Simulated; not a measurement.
Crystal: CuAu.

```
CELL_PARAMETERS angstrom
1.44306 0.83315 4.25617
-1.44306 0.83315 4.25617
0.00000 -1.66630 4.25617
ATOMIC_POSITIONS crystal
Au 0.00000 0.00000 0.00000
Cu 0.50000 0.50000 0.50000
```

The cell comes from a database or a generator and needn't be the stable form of this composition.

* Program: an electronic-structure code
* Task: single point
* Functional: PBEsol
* Potentials or basis: all-electron LAPW, scalar-relativistic
* Cutoff: 273 eV (chosen from the basis error)
* Basis error allowed: 0.001 eV/atom
* k mesh: 11 × 11 × 11
* Occupations: fermi-dirac, width 0.05 eV
* Spin: no spin polarisation

On this cell: pressure -8.1 GPa; largest force under 0.003 eV/Å; band gap on the k mesh none (metal or under the smearing width).

The same run follows on a disturbed copy (atoms moved at random, drawn with an rms of 0.05 Å):

```
CELL_PARAMETERS angstrom
1.44306 0.83315 4.25617
-1.44306 0.83315 4.25617
0.00000 -1.66630 4.25617
ATOMIC_POSITIONS crystal
Au 0.99828 0.01213 0.98768
Cu 0.50074 0.50143 0.49993
```

Question: What changes?

Answer: The energy (extrapolated to zero smearing) moves by +1.0 meV/atom; pressure -8.1 GPa; largest force 0.126 eV/Å; band gap on the k mesh none (metal or under the smearing width).

Forces in eV/Å, atoms in the order of the input:
```
Au   0.035 -0.049  0.110
Cu  -0.035  0.049 -0.110
```

Stress tensor (GPa, compression positive):
```
-8.55 -0.01  0.05
-0.01 -8.60 -0.02
 0.05 -0.02 -7.01
```

Run times: of two timed runs behind this (PBEsol single point; inputs of 2 atoms), the shorter took 45 s of wall time and the longer 5.5 min, on one thread of AMD EPYC 7R43 (Zen 3). Launch command: `dft run input.yaml --threads 1 --pin off --max-ram 3072MiB --backend cpu --events-out ev --progress --plain --runs-dir out`. The hosts were shared, so the times are rough. The program was a development build.
